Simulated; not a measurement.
Runs of the program on Cr2C. Symmetry: P-3m1, No. 164, trigonal system. The conventional cell has a = 2.816 Å, b = 2.816 Å, c = 4.231 Å, α = 90.00°, β = 90.00°, γ = 120.00°. Cr (site symmetry 3m) is surrounded by 3 C at 1.95 Å. C (site symmetry -3m) is surrounded by 6 Cr at 1.95 Å. The cell comes from a database or a generator and needn't be the stable form of this composition.

```csv
spin,fixed moment (μB),pressure (GPa),moment (μB),largest force (eV/Å)
"collinear, ferromagnetic start",12.0,179.0,12.00,8.19
"collinear, ferromagnetic start",9.0,103.2,9.00,2.95
"collinear, ferromagnetic start",6.0,46.6,6.00,0.08
"collinear, ferromagnetic start",3.0,(a),3.00,0.13
"collinear, program default start",0.0,-5.3,0.00,0.26
"collinear, ferromagnetic start",4.5,26.2,4.50,0.15
"collinear, ferromagnetic start",7.5,70.6,7.50,0.02
"collinear, ferromagnetic start",1.5,(b),1.50,0.15
```

Alike in all rows: task single point; level PBEsol; potentials or basis built-in PAW; cell as given; k mesh 9 × 9 × 5; cutoff (eV) 420; smearing fermi-dirac 0.05 eV.

Task: Fill in the values left out.

Result: (a) 10.3; (b) -0.7.

Caveats: the total moment is fixed, so each spin has its own Fermi level; the PAW data sets come from PBE, with cores solved anew for the run's functional, which leaves a small shift of forces and pressure; the thresholds are loose for stress; the pressure on the cell as given is tens of GPa (some runs); forces of over 1 eV/Å show positions far from the minimum, so gaps and moduli don't describe the material at rest (some runs).

Run times: 8 timed runs behind this (PBEsol single point; inputs of 3 atoms) needed 0.98 to 2.5 s of wall time each (median 1.8 s), on 2 threads of AMD EPYC 7R13 (Zen 3). Launch command: `dft run input.yaml --threads 2 --pin off --max-ram 5632MiB --backend cpu --events-out ev --progress --plain --runs-dir out`. The hosts were shared, and the program was a development build.
